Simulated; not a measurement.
**K2SnH6O6: Field gradients at the nuclei**

The cell is a COD entry, ions relaxed with PBE at fixed cell.

Space group R-3:H (No. 148); a = 6.5410, c = 12.8130 Å, γ = 120.00°.

| site | Wyckoff | site symmetry | x | y | z |
| --- | --- | --- | --- | --- | --- |
| K | 6c | 3. | 0.0000 | 0.0000 | 0.2896 |
| Sn | 3a | -3. | 0.0000 | 0.0000 | 0.0000 |
| H | 18f | 1 | 0.7701 | 0.6623 | 0.4711 |
| O | 18f | 1 | 0.8740 | 0.6302 | 0.4265 |

One atom of each set is listed; the run and its k-mesh use a cell of 15 atoms with edges of 5.70, 5.70, 5.70 Å.

The numbers come from a DFT calculation (PBE, plane waves and PAW, scalar-relativistic, 420 eV cutoff, Γ-centred 5×5×5 k-points, Fermi–Dirac smearing 0.02 eV).

V_zz is the principal component of the electric field gradient with the largest magnitude, η = (V_xx − V_yy)/V_zz and C_Q = eQV_zz/h.

K-39: I = 3/2, Q = 60.30 mb; 2H: I = 1, Q = 2.858 mb; ¹⁷O: I = 5/2, Q = -25.58 mb. Nuclear quadrupole moments: year-2017 set (Pyykkö).

```csv
site,atoms,first shell,V_zz (10²¹ V/m²),η,C_Q (MHz)
K,2,9 O at 2.76–3.05 Å,-0.75,0.00,-1.10
Sn,1,6 O at 2.10 Å,-2.81,0.00,–
H,6,1 O at 0.99 Å; also 1 O at 1.87 Å,3.43,0.04,0.237
O,6,"1 H at 0.99 Å, 1 Sn at 2.10 Å; also 1 H at 1.87 Å, 3 K at 2.76–3.05 Å",10.32,0.93,-6.38
```

An axis of threefold or higher order runs through K and Sn, so V_zz lies along it and η is zero. At H V_zz points along its bond to O (within 1°).

Sn has no stable isotope with a ground-state quadrupole moment in the table, so no C_Q is given.

Without spin–orbit coupling (the program notes it for Sn) the gradients can shift by some per cent, and by up to a factor of two, as the program warns. The entry's hydrogen positions were far off; the other atoms hardly move on relaxation.

The relaxation (8 steps) took 84 s of wall time (84 s of CPU time) and 0.53 GiB at its peak, on 1 thread of Arm Neoverse V1 (aarch64; 28 cores open to the job, memory cap 2.5 GiB, no GPU), a shared host with a load of 0.9 a core.
